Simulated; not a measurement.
The cell is the one relaxed in the Materials Project (mp-1057320), not relaxed further here; entries there can be hypothetical.

Input and log of a run on NiHg: DFT, r2SCAN, all-electron LAPW, scalar-relativistic.

```yaml
crystal:
  lattice:
    - [3.101697, 0.0, 0.0]
    - [0.0, 3.101697, 0.0]
    - [0.0, 0.0, 3.258154]
  atoms:
    - { symbol: Ni, position: [0.5, 0.5, 0.5] }
    - { symbol: Hg, position: [0.0, 0.0, 0.0] }
kpoints:
  mp_grid: { grid: [11, 11, 10] }
  band_path:
    path:
      - [0.0, 0.0, 0.0]
      - [0.0, 0.5, 0.0]
      - [0.5, 0.5, 0.0]
      - [0.0, 0.0, 0.0]
      - [0.0, 0.0, 0.5]
      - [0.0, 0.5, 0.5]
      - [0.5, 0.5, 0.5]
      - [0.0, 0.0, 0.5]
      - [0.0, 0.5, 0.0]
    npoints: 8
scf:
  occupations: { method: fermi_dirac, width: 0.05 }
hamiltonian:
  xc: r2scan
  pseudopotentials: { kind: all_electron, lapw: { basis_error: 0.00025 } }
output:
  forces: true
  stress: true
  eigenvalues: true
  populations: true
  dos: { projected: true, de: 0.2, e_range: [-14, 8] }
```

What the program printed:

```
Ni: projections on atomic orbitals take those of the free atom 1s2 2s2 2p6 3s2 3p6 3d8 4s2, of charge +0.00 (hamiltonian.pseudopotentials.projection_atoms)
Hg: projections on atomic orbitals take those of the free atom 1s2 2s2 2p6 3s2 3p6 3d10 4s2 4p6 4d10 4f14 5s2 5p6 5d10 6s2, of charge +0.00 (hamiltonian.pseudopotentials.projection_atoms)
LAPW: plane waves up to 8.964 Å⁻¹, error target 2.5e-4 eV per atom; small_component_spin mean_spin; Ni in spheres of 1.332 Å, 18 of its electrons in bands, Dirac shells []; Hg in spheres of 1.400 Å, 44 of its electrons in bands, Dirac shells []
Engine: dft
Pseudopotentials: kind: all_electron
Pseudopotential: Ni, LAPW, valence charge 18, Koelling and Harmon's equation, gaussian nucleus
Pseudopotential: Hg, LAPW, valence charge 44, Koelling and Harmon's equation, gaussian nucleus
Functional definition: r2SCAN
  parameter k0 = 0.174
  parameter k1 = 0.065
  parameter a1 = 4.9479
  exchange = r2scan_x(k0 = k0, k1 = k1, a1 = a1)
  correlation = r2scan_c
Crystal: 2 atoms, lattice volume = 31.345 Å³
Basis set: ecut = 306.16906243097094 eV, 389 PW (Γ), exchange–correlation at level 3
Bands: 38, of which v1, the nominal top of the filled ones, is band 31 counted from 1 (30 counted from 0)
Symmetry: 16 space group operations
Space group: P4/mmm (ITA 123), of the structure as read, at distance tolerance 3.2e-5 Å
k-points: 126 of 1210
Non-local potential: Ni, projectors of the file, none
Non-local potential: Hg, projectors of the file, none
Initial density: superposition of atomic densities (chi_scale 0.1, normalization cell, long waves kept (reshape's long-wave potential 0.00 eV rms))
Initial wavefunctions: plane waves of lowest kinetic energy (no species holds an atomic orbital)
Functional: x = r2scan, c = r2scan; τ floored in thin density (d = 2e-4 eV/Å³)
iter 1 solved again at ethr=5.99e-3 eV; its pass at ethr=1.00e-1 eV (dr2=3.71e0 eV) is discarded
SCF iter   1: F=—  HF=-575284.878595 eV  |F-HF|=—  |Δ(HF+E_count)|=         —  Δρ=8.02e-2  dr2=3.71e0  dr2_τ=1.58e1  ethr=5.99e-3  ⟨swp⟩=2.0  Hψ=29519  notcnv=0
preconditioner: auto → Kerker (q_TF=auto, 3.057 Å⁻¹)  [metal: Δε(μ)=0.058 eV  Ē_g=14.587 eV  σ=0.050 eV  W_gap=0.27  n_scr=18 (ndim 8)  ℏωp=31.1 eV  f_vac=0.000  D(μ)=0.66/eV (n_scr^D=2)]
SCF iter   2: F=—  HF=-575292.536103 eV  |F-HF|=—  |Δ(HF+E_count)|=    7.66e0  Δρ=1.30e-1  dr2=7.70e0  dr2_τ=9.99e1  ethr=5.98e-3  ⟨swp⟩=3.0  Hψ=14002  notcnv=0  recentre
SCF iter   3: F=—  HF=-575282.228851 eV  |F-HF|=—  |Δ(HF+E_count)|=    1.03e1  Δρ=3.61e-2  dr2=8.09e-1  dr2_τ=6.06e-1  ethr=5.98e-3  ⟨swp⟩=2.3  Hψ=13163  notcnv=0
iter 4 solved again at ethr=1.20e-4 eV; its pass at ethr=1.30e-3 eV (dr2=7.46e-2 eV) is discarded
SCF iter   4: F=—  HF=-575281.910318 eV  |F-HF|=—  |Δ(HF+E_count)|=   3.19e-1  Δρ=1.05e-2  dr2=7.46e-2  dr2_τ=1.19e-1  ethr=1.20e-4  ⟨swp⟩=2.0  Hψ=23665  notcnv=0
SCF iter   5: F=—  HF=-575281.887091 eV  |F-HF|=—  |Δ(HF+E_count)|=         —  Δρ=7.24e-3  dr2=3.70e-2  dr2_τ=2.68e-2  ethr=1.20e-4  ⟨swp⟩=2.0  Hψ=14274  notcnv=0
the basis was enlarged: its passes take 2.9 MiB over the memory plan, 1 of 1 planned eigensolver slots
SCF iter   6: F=—  HF=-575281.900532 eV  |F-HF|=—  |Δ(HF+E_count)|=   1.34e-2  Δρ=5.36e-3  dr2=1.95e-2  dr2_τ=2.35e-1  ethr=5.97e-5  ⟨swp⟩=2.0  Hψ=14040  notcnv=0
SCF iter   7: F=—  HF=-575281.893736 eV  |F-HF|=—  |Δ(HF+E_count)|=   6.80e-3  Δρ=1.81e-3  dr2=1.92e-3  dr2_τ=6.88e-4  ethr=3.15e-5  ⟨swp⟩=2.0  Hψ=13618  notcnv=0
SCF iter   8: F=—  HF=-575281.893341 eV  |F-HF|=—  |Δ(HF+E_count)|=   3.94e-4  Δρ=5.45e-4  dr2=1.45e-4  dr2_τ=1.30e-3  ethr=3.10e-6  ⟨swp⟩=2.0  Hψ=13756  notcnv=0
SCF iter   9: F=—  HF=-575281.893293 eV  |F-HF|=—  |Δ(HF+E_count)|=   4.86e-5  Δρ=1.13e-4  dr2=4.20e-6  dr2_τ=1.13e-5  ethr=2.33e-7  ⟨swp⟩=2.0  Hψ=13756  notcnv=0
SCF iter  10: F=—  HF=-575281.893301 eV  |F-HF|=—  |Δ(HF+E_count)|=   8.20e-6  Δρ=8.02e-5  dr2=3.21e-6  dr2_τ=1.04e-5  ethr=6.77e-9  ⟨swp⟩=3.0  Hψ=14826  notcnv=0
SCF iter  11: F=-575281.893299 eV  HF=-575281.893299 eV  |F-HF|=5.47e-9  |Δ(HF+E_count)|=   1.71e-6  Δρ=1.01e-5  dr2=5.20e-8  dr2_τ=9.56e-9  ethr=5.17e-9  ⟨swp⟩=2.1  Hψ=13767  notcnv=0
SCF 1 converged in 11 iterations: F = -575281.893299 eV  dr2 = 5.20e-8
NSCF: frozen V_eff on 65 k-points
SCF converged after 11 iterations
Free energy (F): -575281.893299 eV
Harris-Foulkes:  -575281.893299 eV  (|F-HF|=5.47e-9)
Internal energy: -575281.884441 eV  (E = F + TS)
E sigma→0 (E₀):  -575281.888870 eV
Entropy (-TS):   -0.008858 eV (-4.429 meV/atom)
Fermi energy:    20.232252 eV
--- Per-component energies (eV) ---
  E_band       = -4905.554755
  E_kinetic    = 652755.079803
  E_xc         = -11939.763179
  E_electrostatic = -1216097.201065  (all electrons and nuclei)
  E_smearing   = -0.008858  (= −TS)
  E_closure    = 0.000000  (closes the sum)
  Σ components = -575281.893299   (vs F -575281.893299, Δ=0.00e0)
  Basis errors (estimates in eV, not in F): energy 2.5e-4 per atom: plane waves 2.4e-4 (1.5e-4 summed), levels above the bands 1.3e-125, relativity 7.9e-7, radial functions 1.2e-5, core shells 2.3e-8; eigenvalues (radial functions only) 1.0e-6; not estimated: angular momenta, meshes, grids; target (lapw.basis_error) 2.5e-4; muffin-tin radii Ni 1.332 Å, Hg 1.400 Å
--- Forces (eV/Å), atoms counted from 1 ---
  atom   1  Ni    -0.00000000     0.00000000     0.00000000
  atom   2  Hg    -0.00000000    -0.00000000     0.00000000
  max |Σ_I F_I| component: 1.28e-30 eV/Å
--- Stress (GPa, compression-positive) ---
       -4.888872       0.000000       0.000000
        0.000000      -4.888872       0.000000
        0.000000       0.000000      -5.256300
  P = ⅓ Tr σ = -5.0113 GPa (-50.113 kbar)
--- Band table (eV; the first three rows and the last of 126) ---
  k-point 0: bands = ["-330.3576", "-330.3576", "-330.3574", "-330.3464", "-330.3443", "-97.4606", "-85.8679", "-74.1127", "-74.1054", "-74.1042", "-74.1042", "-74.0986", "-74.0986", "-74.0972", "-45.2706", "-45.2691", "-45.2691", "-44.8117", "-44.8117", "-44.8064", "9.9489", "11.4437", "11.5662", "13.0978", "13.0978", "13.2264", "18.7375", "18.8397", "19.5667", "19.5694", "19.5694", "25.5262", "27.0985", "27.0985", "31.0211", "33.6356", "34.1752", "38.8469"]
  k-point 1: bands = ["-330.3576", "-330.3576", "-330.3574", "-330.3464", "-330.3443", "-97.4606", "-85.8679", "-74.1127", "-74.1054", "-74.1042", "-74.1042", "-74.0986", "-74.0986", "-74.0972", "-45.2718", "-45.2686", "-45.2686", "-44.8121", "-44.8121", "-44.8073", "10.1088", "11.4672", "11.6514", "13.0632", "13.0632", "13.2377", "18.7030", "18.8337", "19.4928", "19.4928", "19.5491", "24.3350", "27.4180", "27.4180", "32.1241", "33.9537", "34.1042", "38.6088"]
  k-point 2: bands = ["-330.3576", "-330.3576", "-330.3574", "-330.3464", "-330.3443", "-97.4605", "-85.8678", "-74.1127", "-74.1054", "-74.1042", "-74.1042", "-74.0986", "-74.0986", "-74.0972", "-45.2749", "-45.2673", "-45.2673", "-44.8131", "-44.8131", "-44.8099", "10.5361", "11.5298", "11.9366", "12.9737", "12.9737", "13.2678", "18.6114", "18.7587", "19.3104", "19.3104", "19.5027", "22.2295", "28.3133", "28.3133", "32.9644", "33.9139", "35.9362", "38.1368"]
  k-point 125: bands = ["-330.3576", "-330.3576", "-330.3574", "-330.3464", "-330.3443", "-97.4586", "-85.8669", "-74.1127", "-74.1053", "-74.1042", "-74.1042", "-74.0987", "-74.0987", "-74.0972", "-45.2946", "-45.2943", "-45.2779", "-44.8236", "-44.8233", "-44.8147", "11.6784", "11.7790", "11.7995", "13.7686", "13.8890", "17.6353", "17.7318", "17.8227", "19.6220", "19.7153", "22.3782", "24.7855", "25.0950", "25.4296", "25.7564", "26.8493", "27.8017", "27.8545"]
--- Löwdin populations: 2 sites ---
  site symbol       q [e]
     0     Ni     28.0595
     1     Hg     79.3048
  spilling = 0.005886 (of n_electrons = 108.000000)
```

Spin polarisation is left out, and whether a magnetic state lies lower isn't shown here.

Run time: the run behind this (2 atoms in its input) needed 86 s (wall time) on one thread (processor not recorded). The program was a development build.
